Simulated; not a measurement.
## KCl (Sylvite): the effect of functional

The system is KCl (Sylvite).

```
CELL_PARAMETERS angstrom
0.00000 3.10394 3.10394
3.10394 0.00000 3.10394
3.10394 3.10394 0.00000
ATOMIC_POSITIONS crystal
K 0.00000 0.00000 0.00000
Cl 0.50000 0.50000 0.50000
```

The cell isn't the ideal one: volume scaled by 0.96.

Alike in all runs:

| Item | Value |
| --- | --- |
| Program | unnamed code |
| Task | single point |
| Potentials or basis | all-electron LAPW, scalar-relativistic |
| Basis error allowed | 0.001 eV/atom |
| k mesh | 7 × 7 × 7 |
| Occupations | fermi-dirac, width 0.05 eV |
| Spin | no spin polarisation |

One run gave: gap on the mesh 5.16 eV; pressure 0.3 GPa. Which functional did it use?
A. r2SCAN
B. PBEsol
C. LDA

B.

```csv
functional,cutoff,gap on the mesh (eV),pressure (GPa)
LDA,144 eV (chosen from the basis error),4.88,-1.3
PBEsol,144 eV (chosen from the basis error),5.16,0.3
r2SCAN,143 eV (chosen from the basis error),5.98,0.9
```

Caveats: an odd mesh through Γ misses points on the zone boundary, where band edges often lie (some runs).

Wall time of the runs with 2 atoms in the input: PBEsol single point, 3.5 s; LDA single point, 4.3 s; r2SCAN single point, 4.8 s. They ran on one thread of Intel Xeon Platinum 8259CL (Skylake/Cascade Lake). The times give a sense of scale, and aren't a controlled comparison. The hosts were shared, so the times are rough. The program was a development build.
